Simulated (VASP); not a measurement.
Set up this calculation in VASP 6.6.1, as the native input.

* Task: relaxation of cell and atoms
* Functional: optB86b-vdW
* Potentials or basis: VASP PAW PBE potentials, release 64 (Hf_pv, Te)
* Cutoff: 600 eV
* k mesh: 12 × 12 × 5
* Occupations: methfessel-paxton, width 0.1 eV
* Spin: no spin polarisation
* Further INCAR settings: ALGO = Normal; EDIFF = 1e-07; IBRION = 2; EDIFFG = -0.005; NSW = 90; ISIF = 3

The structure of HfTe2 lies in POSCAR:

```
HfTe2                                   
1.0
    3.9263031266      0.0000000000      0.0000000000
   -1.9631515634      3.4002782507     -0.0000000000
   -0.0000000000      0.0000000000      6.6741216392
  Hf              Te            
     1     2
Direct
     0.0000000000000000    1.0000000000000000    0.0000000000000000
     0.3333333300000021    0.6666666699999979    0.2667295959679092
     0.6666666699999979    0.3333333300000021    0.7332704040320905
```

The cell is a database's computed one.

These files were run (other wordings do the same):

INCAR

```
PREC = Accurate
ENCUT = 600
EDIFF = 1E-7
ISMEAR = 1
SIGMA = 0.1
LREAL = False
LASPH = True
NELM = 80
ALGO = Normal
ISIF = 3
LWAVE = False
LCHARG = False
GGA = MK
LUSE_VDW = True
AGGAC = 0.0
PARAM1 = 0.1234
PARAM2 = 1.0
IBRION = 2
NSW = 90
EDIFFG = -0.005
```

KPOINTS

```
regular mesh
0
Gamma
  12 12 5
```

Potentials or basis: VASP PAW PBE potentials, release 64 (Hf_pv, Te).

Launch:

```sh
$ cat potpaw_PBE.64/Hf_pv/POTCAR potpaw_PBE.64/Te/POTCAR > POTCAR
$ mpirun -np 1 vasp_std > vasp.out
```

Results of the run:

```
Pressure after relaxing : 0.0 GPa
Band gap on the k mesh  : none (metal or under the smearing width)
```

Caveat: the relaxation stopped at its first step, so nothing moved; the PAW data sets were made with another functional, which shifts forces and pressure a little.

It took 3.2 min on 1 thread of Intel(R) Xeon(R) Platinum 8259CL CPU @ 2.50GHz (Skylake/Cascade Lake), on a shared host, peak memory 0.62 GiB.
